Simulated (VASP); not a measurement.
# Energy difference of two geometries: plane-wave cutoff (eV) in 7 materials

VASP 6.6.1, energy difference of two geometries with LDA. Wanted: energy difference within 0.5 meV/atom.

Each entry is the loosest tested value from which on all tighter ones lie within half of the tolerance of the tightest run of that material's series.

Compounds with C, N, O or F here need 400 to 600 eV, materials without C, N, O and F 250 to 310 eV; the medians are 400 and 275 eV.

| Material | Plane-wave cutoff (eV) |
|---|---|
| RbBr (Fm-3m) | 250 |
| CdGeAs₂ (I-42d) | 310 |
| SiO₂ (P4_2/mnm) | 600 |
| TiO₂ (P4_2/mnm) | 400 |
| Co (P6_3/mmc) | 270 |
| Zn (P6_3/mmc) | 280 |
| NaF (Fm-3m) | 400 |

Run times: 7 timed runs behind this (LDA relaxation) took 3.6 to 16 min of wall time each (median 12 min), on 1 to 8 MPI ranks of various AMD EPYC and Intel Xeon processors. Shared hosts.
